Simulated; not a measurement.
# As: the effect of functional

The system is As.

```xyz
4
Lattice="1.8250 -5.5000 0.0000 1.8250 5.5000 0.0000 0.0000 0.0000 4.4700" Properties=species:S:1:pos:R:3 pbc="T T T"
As    1.8250    1.2100    2.5032
As    1.8250   -4.2900    4.2018
As    1.8250   -1.2100    1.9668
As    1.8250    4.2900    0.2682
```

This isn't the form of As at room conditions, which is rhombohedral.

Alike in all runs:

| Item | Value |
| --- | --- |
| Program | unnamed code |
| Task | band structure |
| Potentials or basis | all-electron LAPW, scalar-relativistic |
| Cutoff | 275 eV (chosen from the basis error) |
| Basis error allowed | 0.002 eV/atom |
| k mesh | 8 × 8 × 6 |
| Occupations | fermi-dirac, width 0.05 eV |
| Spin | no spin polarisation |

| functional | pressure (GPa) | largest force (eV/Å) |
| --- | --- | --- |
| LDA | ? | ? |
| PBEsol | -0.3 | 0.11 |
| r2SCAN | 1.4 | 0.38 |

Q: What does the run with functional LDA give?

A: Pressure -1.9 GPa; largest force 0.19 eV/Å.

Wall times with 4 atoms in the input: r2SCAN band structure, 1.8 min; PBEsol band structure, 1.8 min; LDA band structure, 1.8 min. They ran on 2 threads of Arm Neoverse N1. Each time covers all that its run computed. The hosts were shared with other jobs. The program was a development build.
